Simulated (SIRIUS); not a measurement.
GaP: equation of state with PBEsol

Crystal: GaP.

```
Ga P
1.0
     3.84172    0.00000    0.00000
    -1.92086    3.32703    0.00000
     0.00000    0.00000    6.33293
Ga P
2 2
Direct
  0.33333 0.66667 0.00005
  0.66667 0.33333 0.50005
  0.33333 0.66667 0.37395
  0.66667 0.33333 0.87395
```

Measurements of this composition are mostly on another form, of space group No. 216.

```yaml
Program: SIRIUS 7.12.0
Task: equation of state
Functional: PBEsol
Potentials_or_basis: all-electron FP-LAPW
Cutoff: 201 eV
Basis: apw+lo standard
k_mesh: 8 × 8 × 4
Occupations: fermi-dirac, width 0.05 eV
Spin: no spin polarisation
Muffin_tin_radii: Ga 2.19, P 2.1 bohr
Basis_cutoff_gk_cutoff: 3.84 1/bohr
Cutoff_of_density_and_potential_pw_cutoff: 20 1/bohr
lmax_of_the_basis: 10
lmax_of_density_and_potential: 8
Valence_relativity: iora
Core_states: Ga 1s2s2p, P 1s
Local_orbitals_radial_functions: Ga 14, P 12
Smallest_sphere_radius_times_basis_cutoff: 8.06
```

The equilibrium volume is 20.08 Å³/atom, the bulk modulus at fixed shape and positions is 85 GPa and the pressure derivative of the bulk modulus is 4.7 (rough: it moves with the points fitted).

Energy against volume, from the lowest point:
| volume (Å³/atom) | energy (meV/atom) |
| --- | --- |
| 19.022 | 16.18 |
| 19.427 | 5.77 |
| 19.831 | 0.48 |
| 20.236 | 0.00 |
| 20.641 | 3.51 |
| 21.046 | 10.99 |
| 21.450 | 21.54 |

All runs of the series together: 19 min on 1 thread of Arm Neoverse V2, with other jobs on the host.

Caveat: the cell was scaled at fixed shape and fractional positions, which overstates the stiffness of a crystal with free parameters, most of all of layers and chains.
